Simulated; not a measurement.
Crystal: HgI2.

```xyz
6
Lattice="2.3668 -3.7041 0.0000 2.3668 3.7041 0.0000 0.0000 0.0000 13.9430" Properties=species:S:1:pos:R:3 pbc="T T T"
Hg    2.3668    1.1750    7.0259
Hg    2.3668   -1.1750    0.0544
I     2.3668   -0.6897    5.1742
I     2.3668    0.6897   12.1457
I     2.3668    3.0418    8.8789
I     2.3668   -3.0418    1.9074
```

Base run:

| Property | Result |
| --- | --- |
| Program | unnamed code |
| Functional | PBEsol |
| Potentials or basis | all-electron LAPW, scalar-relativistic |
| Cutoff | 299 eV (chosen from the basis error) |
| Basis error allowed | 0.001 eV/atom |
| k mesh | 7 × 7 × 2 |
| Occupations | fermi-dirac, width 0.05 eV |
| Spin | no spin polarisation |

Its results: band gap on the k mesh 2.04 eV, indirect (least direct gap 2.21 eV); pressure -0.2 GPa; largest force 0.099 eV/Å.

Q: After a change of settings the same cell gave: band gap on the k mesh 1.96 eV, indirect (least direct gap 2.09 eV); pressure -1.4 GPa; largest force 0.126 eV/Å. Which change was it?
A. functional from PBEsol to r2SCAN; basis error allowed from 0.001 eV/atom to 0.002 eV/atom
B. functional from PBEsol to LDA; basis error allowed from 0.001 eV/atom to 0.002 eV/atom
C. basis error allowed from 0.001 eV/atom to 0.002 eV/atom

A: B.

Caveats: spin-orbit coupling is left out, which moves the levels of the heavy elements; an odd mesh through Γ misses points on the zone boundary, where band edges often lie (some runs); this functional lacks dispersion, which binds the layers, so the pressure and a relaxed spacing across them are unreliable (some runs).

Wall time of the runs with 6 atoms in the input: PBEsol single point, 90 s; PBEsol band structure, 2.8 min; LDA band structure, 3 min; r2SCAN band structure, 3.3 min. They ran on 4 threads of AMD EPYC 7R43 (Zen 3) or Intel Xeon Platinum 8375C (Ice Lake). Launch command: `dft run input.yaml --threads 4 --pin off --max-ram 12288MiB --backend cpu --events-out ev --progress --plain --runs-dir out`. This isn't a like-for-like benchmark. The hosts were shared with other jobs. The program was a development build.
